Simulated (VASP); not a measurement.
# GaAs (Imm2) in VASP: further runs

The runs below take GaAs through single point, with HSE06.

All numbers are computed with VASP 6.6.1; they aren't measurements. Logs are shortened: lines on timing, memory, paths and dates and some standing lists are left out, and cuts for length are marked.

## Step 1: The structure

It takes space group Imm2 (No. 44, orthorhombic). Conventional cell: a = 4.956 Å, b = 5.263 Å, c = 2.970 Å, α = 90.00°, β = 90.00°, γ = 90.00°. As (site symmetry mm2) has 4 Ga at 2.67 to 2.69 Å and 2 As at 2.97 Å as nearest neighbours. Ga (site symmetry mm2) has 4 As at 2.67 to 2.69 Å and 2 Ga at 2.97 Å as nearest neighbours.

Measurements of this composition are mostly on another form, of space group No. 216.

## Step 2: Single point, HSE06

POSCAR

```
GaAs
1.0
   -2.4780500000      2.6317040000      1.4848330000
    2.4780500000     -2.6317040000      1.4848330000
    2.4780500000      2.6317040000     -1.4848330000
As Ga
1 1
Direct
    0.9524160000      0.9524160000      0.0000000000
    0.6020630000      0.1020630000      0.5000000000
```

INCAR.step1

```
ALGO = Normal
EDIFF = 1E-5
ENCUT = 400
GGA = PE
ISIF = 2
ISMEAR = 0
LASPH = True
LCHARG = False
LREAL = False
LWAVE = True
NBANDS = 17
NELM = 100
NKRED = 1
PREC = Accurate
SIGMA = 0.01
```

INCAR.step2

```
ALGO = Normal
EDIFF = 1E-6
ENCUT = 400
GGA = PE
HFSCREEN = 0.2
ISIF = 2
ISMEAR = 0
ISTART = 1
LASPH = True
LCHARG = False
LHFCALC = True
LREAL = False
LWAVE = False
NBANDS = 17
NELM = 100
NKRED = 1
PREC = Accurate
PRECFOCK = Fast
SIGMA = 0.01
```

KPOINTS

```
k-points
0
Gamma
  4 4 4
```

Potentials or basis: VASP PAW PBE potentials, release 64 (As, Ga_d).

Run with:

```console
> cat potpaw_PBE.64/As/POTCAR potpaw_PBE.64/Ga_d/POTCAR > POTCAR
> cp INCAR.step1 INCAR
> mpirun -np 1 vasp_std > vasp.out
> cp INCAR.step2 INCAR
> mpirun -np 1 vasp_std > vasp.out
```

OUTCAR:

```text
EDIFF = 1E-6
   ENCUT = 400
   GGA = PE
   HFSCREEN = 0.2
   ISIF = 2
   ISMEAR = 0
   ISTART = 1
   LASPH = True
   LHFCALC = True
   LREAL = False
   NELM = 100
   NKRED = 1
   PREC = Accurate
   PRECFOCK = Fast

 Found     18 irreducible k-points:

 Following reciprocal coordinates:
            Coordinates               Weight
  0.000000  0.000000  0.000000      1.000000
  0.250000  0.000000  0.000000      4.000000
  0.500000  0.000000  0.000000      2.000000
  0.000000  0.250000 -0.000000      4.000000
  0.250000  0.250000  0.000000      8.000000
  0.500000  0.250000  0.000000      8.000000
   k-points           NKPTS =     18   k-points in BZ     NKDIM =     64   number of bands    NBANDS=     17
   number of dos      NEDOS =    301   number of ions     NIONS =      2
   total plane-waves  NPLWV =  21952
   dimension x,y,z NGX =    28 NGY =   28 NGZ =   28
   dimension x,y,z NGXF=    56 NGYF=   56 NGZF=   56
   ions per type =               1   1
   NGX,Y,Z   is equivalent  to a cutoff of  11.91, 11.91, 11.91 a.u.
   NGXF,Y,Z  is equivalent  to a cutoff of  23.82, 23.82, 23.82 a.u.
 SYSTEM =  unknown system
   PREC   = accura    normal or accurate (medium, high low for compatibility)
   ISTART =      1    job   : 0-new  1-cont  2-samecut
   ICHARG =      0    charge: 1-file 2-atom 10-const
   ISPIN  =      1    spin polarized calculation?
   LNONCOLLINEAR =      F non collinear calculations
   LSORBIT =      F    spin-orbit coupling
   LASPH  =      T    aspherical Exc in radial PAW
   ENCUT  =  400.0 eV  29.40 Ry    5.42 a.u.   6.37  6.37  6.37*2*pi/ulx,y,z
   NELM   =    100;   NELMIN=  2; NELMDL=  0     # of ELM steps
   EDIFF  = 0.1E-05   stopping-criterion for ELM
   LREAL  =      F    real-space projection
   EDIFFG = 0.1E-04   stopping-criterion for IOM
   NSW    =      0    number of steps for IOM
   IBRION =     -1    ionic relax: 0-MD 1-quasi-New 2-CG
   NFREE  =      0    steps in history (QN), initial steepest desc. (CG)
   ISIF   =      2    stress and relaxation
   ISYM   =      3    0-nonsym 1-usesym 2-fastsym
   POTIM  = 0.5000    time-step for ionic-motion
   TEBEG  =    0.0;   TEEND  =   0.0 temperature during run
   PSTRESS=    0.0 pullay stress
   NELECT =      18.0000    total number of electrons
   NUPDOWN=      -1.0000    fix difference up-down
   EMIN   =  10.00;   EMAX   =-10.00  energy-range for DOS
   EFERMI =   0.00;   METHOD = LEGACY
   ISMEAR =     0;   SIGMA  =   0.01  broadening in eV -4-tet -1-fermi 0-gaus
   EFERMI_NEDOS =   21; number of points for ismear=-14 and -15
   IALGO  =     38    algorithm
   IMIX   =      1    mixing-type and parameters
     AMIX     =   0.40;   BMIX     =  1.00
     AMIX_MAG =   1.60;   BMIX_MAG =  1.00
  volume/ion in A,a.u.               =      19.37       130.69
  Fermi-wavevector in a.u.,A,eV,Ry     =   1.268053  2.396273 21.877605  1.607959
  Thomas-Fermi vector in A             =   2.401168
   LORBIT       =      0    0 simple, 1 ext, 2 COOP (PROOUT), +10 PAW based schemes
   GGA     = PE    functional components
   LHFCALC =     T    Hartree Fock is set to
   PRECFOCK=fast      Normal, Fast or Accurate (Low or Medium for compatibility)
   ENCUT4O =  -1.0   cutoff for four orbital integrals eV
   NKREDX  =     1    reduce k-point grid by
   NKREDY  =     1    reduce k-point grid by
   NKREDZ  =     1    reduce k-point grid by
   AEXX    =    0.2500 exact exchange contribution
   HFSCREEN=    0.2000 screening length (either q_TF or 0.3 A-1)
   HFSCREENC=   0.2000 screening length for correlation (either q_TF or 0.3 A-1)
   ENCUTFOCK=  -1.0 apply spherical cutoff to Coloumb kernel
   IVDW    =     0    specifies the selected vdW correction
   LEPSILON=     F    determine dielectric tensor
   LRPA    =     F    only Hartree local field effects (RPA)
 non-spin polarized calculation
 Gauss-broadening in eV      SIGMA  =   0.01
  energy-cutoff  :      400.00
  volume of cell :       38.73
 maximum number of plane-waves:       720
 NGX is ok and might be reduce to    28
  NGX = 16; NGY = 16; NGZ = 16

 number of electron      18.0000001 magnetization

 Free energy of the ion-electron system (eV)
  ---------------------------------------------------
  ext. energy  EPLUGINS =         0.00000000
  ---------------------------------------------------
  free energy    TOTEN  =        -9.02340433 eV

  energy without entropy =       -9.02340433  energy(sigma->0) =       -9.02340433

 E-fermi :   5.0276     XC(G=0):  -8.8351

 val. band max:        4.9477895556   @ k =   0.5000   0.5000   0.0000
 cond. band min:       5.0987893408   @ k =   0.2500   0.0000   0.0000
 fundamental gap:      0.1509997852
 Fermi energy:         5.0276021697

 k-point     1 :       0.0000    0.0000    0.0000
  band No.  band energies     occupation
      1     -12.5851      2.00000
      2     -12.4451      2.00000
      3     -12.4393      2.00000
      4     -12.4134      2.00000
      5     -12.3969      2.00000
      6      -9.5049      2.00000
[... 9 lines left out ...]
     16      18.0553      0.00000
     17      19.1611      0.00000

 k-point     2 :       0.2500    0.0000    0.0000
  band No.  band energies     occupation
      1     -12.4806      2.00000
      2     -12.4655      2.00000
      3     -12.4563      2.00000
      4     -12.4366      2.00000
      5     -12.4177      2.00000
      6      -8.1361      2.00000
[... 9 lines left out ...]
     16      19.5876      0.00000
     17      21.6784      0.00000

 k-point     3 :       0.5000    0.0000    0.0000
  band No.  band energies     occupation
      1     -12.5167      2.00000
      2     -12.4941      2.00000
      3     -12.4615      2.00000
      4     -12.3975      2.00000
      5     -12.3640      2.00000
      6      -5.4773      2.00000
[... 9 lines left out ...]
     16      18.6205      0.00000
     17      19.0705      0.00000

 k-point     4 :       0.0000    0.2500   -0.0000
  band No.  band energies     occupation
      1     -12.4946      2.00000
      2     -12.4578      2.00000
      3     -12.4470      2.00000
      4     -12.4447      2.00000
      5     -12.4159      2.00000
      6      -8.0884      2.00000
[... 9 lines left out ...]
     16      16.4766      0.00000
     17      19.8061      0.00000

 k-point     5 :       0.2500    0.2500    0.0000
  band No.  band energies     occupation
      1     -12.5253      2.00000
      2     -12.4875      2.00000
      3     -12.4615      2.00000
      4     -12.3994      2.00000
      5     -12.3649      2.00000
      6      -5.4576      2.00000
[... 9 lines left out ...]
     16      18.4698      0.00000
     17      19.4371      0.00000

 k-point     6 :       0.5000    0.2500    0.0000
  band No.  band energies     occupation
      1     -12.4800      2.00000
      2     -12.4719      2.00000
      3     -12.4640      2.00000
      4     -12.4356      2.00000
      5     -12.4067      2.00000
      6      -7.0874      2.00000
[... 9 lines left out ...]
     16      18.8681      0.00000
     17      19.7707      0.00000

 [... further k-points ...]

------------------------ aborting loop because EDIFF is reached ----------------------------------------

  FORCE on cell =-STRESS in cart. coord.  units (eV):
  Direction    XX          YY          ZZ          XY          YZ          ZX
  --------------------------------------------------------------------------------------
  -------------------------------------------------------------------------------------
  Total       -1.0508562     -2.4452683      0.0955437      0.0000000      0.0000000      0.0000000
  in kB      -43.4679497   -101.1468572      3.9521016      0.0000000      0.0000000      0.0000000
  external PRESSURE =     -46.8875684 kB  Pullay stress =       0.0000000 kB

 VOLUME and BASIS-vectors are now :
 -----------------------------------------------------------------------------
  energy-cutoff  :      400.00
  volume of cell :       38.73
      direct lattice vectors                 reciprocal lattice vectors
    -2.478050000  2.631704000  1.484833000     0.000000000  0.189990972  0.336738206
     2.478050000 -2.631704000  1.484833000     0.201771554  0.000000000  0.336738206
     2.478050000  2.631704000 -1.484833000     0.201771554  0.189990972  0.000000000

 POSITION                                       TOTAL-FORCE (eV/Angst)
 -----------------------------------------------------------------------------------
      0.00000      0.00000      2.82836         0.000000      0.000000     -0.079164
      0.00000      2.63170      0.30309        -0.000000     -0.000000      0.079164
 -----------------------------------------------------------------------------------
    total drift:                               -0.000010     -0.000000      0.000337

  FREE ENERGIE OF THE ION-ELECTRON SYSTEM (eV)
  ---------------------------------------------------
  free  energy   TOTEN  =        -9.0234043332 eV

  energy  without entropy=       -9.0234043332  energy(sigma->0) =       -9.02340433
```

Run time: 3.2 min. Hardware: 1 thread of Intel Xeon Platinum 8559C (Emerald Rapids), shared host; peak memory 0.27 GiB.

These settings aren't checked as converged: the numbers below hold their error.

What came out:

```
Free energy            : -9.0234 eV
Pressure               : -4.7 GPa
Largest force          : 0.079 eV/Å
Band gap on the k mesh : none (metal or under the smearing width)
```

Caveat: the k mesh is coarse (spacing up to 0.62 Å⁻¹), so the values aren't converged, least of all with exact exchange; the PAW data sets were made with another functional, which shifts forces and pressure a little.

## Step 3: Single point, HSE06

POSCAR is that of step 2.

Edit INCAR.step1 of step 2 so:

```diff
@@ -2,3 +2,3 @@
 EDIFF = 1E-5
-ENCUT = 400
+ENCUT = 520
 GGA = PE
```

Edit INCAR.step2 of step 2 so:

```diff
@@ -2,3 +2,3 @@
 EDIFF = 1E-6
-ENCUT = 400
+ENCUT = 520
 GGA = PE
```

KPOINTS is that of step 2.

Potentials or basis: VASP PAW PBE potentials, release 64 (As, Ga_d).

Run with:

```console
> cat potpaw_PBE.64/As/POTCAR potpaw_PBE.64/Ga_d/POTCAR > POTCAR
> cp INCAR.step1 INCAR
> mpirun -np 1 vasp_std > vasp.out
> cp INCAR.step2 INCAR
> mpirun -np 1 vasp_std > vasp.out
```

Wall time 6.4 min (1 thread of Intel Xeon Platinum 8559C (Emerald Rapids), shared host); peak memory 0.28 GiB.

These settings aren't checked as converged: the numbers below hold their error.

What came out:

| Quantity | Value |
| --- | --- |
| Free energy | -9.0262 eV |
| Pressure | -4.4 GPa |
| Largest force | 0.079 eV/Å |
| Band gap on the k mesh | none (metal or under the smearing width) |

Caveat: the k mesh is coarse (spacing up to 0.62 Å⁻¹), so the values aren't converged, least of all with exact exchange; the PAW data sets were made with another functional, which shifts forces and pressure a little.

## Step 4: The reference run

An earlier run on the cell as given: functional PBE; potentials or basis VASP PAW PBE potentials, release 64 (As, Ga_d); cutoff 520 eV; k mesh 10 × 10 × 10; occupations fermi-dirac, width 0.05 eV; no spin polarisation.

- Pressure: 0.0 GPa
- Largest force: 0.014 eV/Å
- Band gap on the k mesh: none (metal or under the smearing width)
